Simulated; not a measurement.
The system is ZnNi.

```
Zn Ni
1.0
     2.75418    0.00000    0.00000
     0.00000    2.75418    0.00000
     0.00000    0.00000    3.21400
Zn Ni
1 1
Direct
  0.50000 0.50000 0.50000
  0.00000 0.00000 0.00000
```

```yaml
Program: an electronic-structure code
Task: single point
Functional: PBE
Potentials_or_basis: all-electron LAPW, scalar-relativistic
Cutoff: 301 eV (chosen from the basis error)
Basis_error_allowed: 0.001 eV/atom
k_mesh: 10 × 10 × 8
Occupations: fermi-dirac, width 0.05 eV
Spin: collinear spin, ferromagnetic start
Starting_moments: "[0.0, 1.0] μB"
```

On this cell: pressure -1.4 GPa; largest force under 0.003 eV/Å; net moment 0.00 μB per cell; band gap on the k mesh none (metal or under the smearing width).

The same run follows on a disturbed copy (atoms moved at random, drawn with an rms of 0.05 Å):

```
CELL_PARAMETERS angstrom
2.75418 0.00000 0.00000
0.00000 2.75418 0.00000
0.00000 0.00000 3.21400
ATOMIC_POSITIONS crystal
Zn 0.48551 0.49904 0.49422
Ni 0.00326 0.98604 0.99205
```

What changes?

The energy (extrapolated to zero smearing) moves by +4.7 meV/atom; pressure -1.2 GPa; largest force 0.311 eV/Å; net moment 0.00 μB per cell; band gap on the k mesh none (metal or under the smearing width).

Forces on the atoms (eV/Å):
```
Zn   0.248 -0.182 -0.048
Ni  -0.248  0.182  0.048
```

Stress tensor (GPa, compression positive):
```
-1.76 -0.16 -0.05
-0.16 -1.71  0.04
-0.05  0.04 -0.04
```

Caveats: the starting moments weren't kept.

Run times: of two timed runs behind this (PBE single point; inputs of 2 atoms), the shorter took 20 s of wall time and the longer 90 s, on 2 threads of Intel Xeon 6975P-C (Granite Rapids). Launch command: `dft run input.yaml --threads 2 --pin off --max-ram 5120MiB --backend cpu --events-out ev --progress --plain --runs-dir out`. The hosts were shared, and the program was a development build.
